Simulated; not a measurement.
## Collinear states of Ni3Pt

Level of theory: DFT r2SCAN, scalar-relativistic, plane waves, PAW.

```yaml
crystal:
  lattice:
    - [3.62457, 0.00000, 0.00000]
    - [0.00000, 3.62457, 0.00000]
    - [0.00000, 0.00000, 3.62457]
  atoms:
    - { symbol: Ni, position: [0.50000, 0.00000, 0.50000] }
    - { symbol: Ni, position: [0.00000, 0.50000, 0.50000] }
    - { symbol: Ni, position: [0.50000, 0.50000, 0.00000] }
    - { symbol: Pt, position: [0.00000, 0.00000, 0.00000] }
```

| Quantity | Value |
| --- | --- |
| plane-wave cutoff | 500 eV |
| Γ-centred k-mesh | 12×12×12 |
| occupation rule | Gaussian smearing, 0.1 eV |
| list of starting moments (μB, in atom order) | 2 2 2 1 |
| check for lower electronic states after the SCF | off |

All runs keep this geometry, which isn't relaxed for the lowest state (largest force there 0.000 eV/Å, pressure -0.3 GPa) and needn't be a stable compound; relaxing each order can shift differences of a few meV. Spin–orbit coupling is left out, which for heavy magnetic ions can matter as much as these differences. r2SCAN tends to overstate moments in metals, so a weak moment here may be absent in the real material. Site moments are spin moments in atom-centred spheres that scale with the neighbour distance. The states are those that the runs reached from these starts; a lower one can exist. No antiferromagnetic start is among these.

| start | ends | energy above lowest (meV/atom) | site moments (μB) | gap on mesh (eV) | P (GPa) |
| --- | --- | --- | --- | --- | --- |
| no spin | non-magnetic | 93.5 | none over 0.05 | metal | -4.1 |
| ferromagnetic | ferromagnetic | 0.00 | Ni +0.91 (×3), Pt +0.36 | metal | -0.3 |

Timing: of two timed runs behind this (r2SCAN single point; inputs of 4 atoms), the shorter needed 27 s of wall time and the longer 1.7 min, on 2 threads (processor not recorded). The program was a development build.
